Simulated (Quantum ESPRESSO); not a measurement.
BW:

```
W B
1.0
     1.58091   -4.24112    0.00000
     1.58091    4.24112    0.00000
     0.00000    0.00000    3.09513
W B
2 2
Direct
  0.14461 0.85539 0.25000
  0.85539 0.14461 0.75000
  0.43898 0.56102 0.25000
  0.56102 0.43898 0.75000
```

The cell comes from a database or a generator and needn't be the stable form of this composition.

Base run:

| Item | Value |
| --- | --- |
| Program | Quantum ESPRESSO 7.5 |
| Functional | PBEsol |
| Potentials or basis | GBRV 1.5 PBEsol |
| Cutoff | 762 eV |
| Density cutoff | 6095 eV |
| k mesh | 9 × 9 × 9 |
| Occupations | fermi-dirac, width 0.05 eV |
| Spin | no spin polarisation |

Its results: band gap on the k mesh none (metal or under the smearing width); pressure -3.4 GPa; largest force 0.040 eV/Å.

Task: The run is repeated on the same cell with these changes: functional from PBEsol to LDA; potentials or basis from GBRV 1.5 PBEsol to GBRV 1.5 LDA. What comes out?

Result: Band gap on the k mesh none (metal or under the smearing width); pressure -9.1 GPa; largest force 0.017 eV/Å.

Caveats: spin-orbit coupling is left out, which moves the levels of the heavy elements (some runs).

Wall times with 4 atoms in the input: PBEsol single point, 89 s; LDA band structure, 1.7 min. They ran on 2 MPI ranks of Intel Xeon Platinum 8375C (Ice Lake). Each time covers all that its run computed. The hosts were shared, so the times are rough.
